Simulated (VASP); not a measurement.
TaC, 2 atoms in the cell. Symmetry: Fm-3m, No. 225, cubic system. Conventional cell: a = 4.446 Å, b = 4.446 Å, c = 4.446 Å, α = 90.00°, β = 90.00°, γ = 90.00°. Around Ta (site symmetry m-3m) lie 6 C at 2.22 Å. C (site symmetry m-3m) is surrounded by 6 Ta at 2.22 Å. 

| Property | Result |
| --- | --- |
| Program | VASP 6.6.1 |
| Task | single point |
| Functional | revPBE |
| Potentials or basis | VASP PAW PBE potentials, release 64 (Ta_pv, C_h) |
| Cutoff | 900 eV |
| k mesh | 7 × 7 × 7 |
| Occupations | gaussian, width 0.05 eV |
| Spin | spin-orbit coupling, no magnetisation |
| Further INCAR settings | ALGO = Normal; EDIFF = 1.00e-06 |

Potentials or basis: VASP PAW PBE potentials, release 64 (Ta_pv, C_h).

The run is started by

```sh
$ python run.py
```

Hardware: 1 thread of AMD EPYC 7571, on a shared host.

Q: How long does it take, and how much memory?

A: Wall time 4.9 min on 1 thread of AMD EPYC 7571, on a shared host, peak memory 0.33 GiB. Counts: scf iterations 14, k points 60.
